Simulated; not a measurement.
**NbAl3 under changes of volume**

One of the cells (15.774 Å³/atom); the others are scaled copies at fixed shape and fractional positions:

```
Nb Al
1.0
    -1.91698    1.91698    4.29245
     1.91698   -1.91698    4.29245
     1.91698    1.91698   -4.29245
Nb Al
1 3
Direct
  0.00000 0.00000 0.00000
  0.25000 0.75000 0.50000
  0.75000 0.25000 0.50000
  0.50000 0.50000 0.00000
```

The cell comes from a database or a generator and needn't be the stable form of this composition.

* Program: an electronic-structure code
* Functional: PBEsol
* Potentials or basis: all-electron LAPW, scalar-relativistic
* Cutoff: 207 eV (chosen from the basis error)
* Basis error allowed: 0.001 eV/atom
* k mesh: 10 × 10 × 10
* Occupations: fermi-dirac, width 0.05 eV
* Spin: no spin polarisation

```tsv
volume (Å³/atom)	energy over the lowest point (meV/atom)	pressure (GPa)
14.828	19.22	8.0
15.143	6.79	4.7
15.459	?	?
15.774	0.00	-1.0
16.089	4.49	-3.5
16.405	13.57	-5.7
16.720	26.78	-7.7
```

**Question.** What does the run at 15.459 Å³/atom give?

**Answer.** Energy over the lowest point 0.59 meV/atom; pressure 1.7 GPa.

Worked out: A Birch-Murnaghan fit of order 3 (a polynomial in V^(-2/3)) to the other rows has its minimum at 15.65 Å³/atom with B0 = V·E''(V) = 133 GPa and B' = 4.1 at fixed shape and positions, which overstates the stiffness. It gives 0.58 meV/atom at 15.459 Å³/atom, against the run's 0.59, and -dE/dV = 1.7 GPa, against 1.7.

Energies are extrapolated to zero smearing.

The runs don't all hold the same shells in valence.

Cost: 7 timed runs behind this (PBEsol single point; inputs of 4 atoms) took 30 to 34 s of wall time each (median 32 s), on 2 threads of Intel Xeon Platinum 8259CL (Skylake/Cascade Lake). Launch command: `dft run input.yaml --threads 2 --pin off --max-ram 8192MiB --backend cpu --events-out ev --progress --plain --runs-dir out`. The hosts were shared with other jobs. The program was a development build.
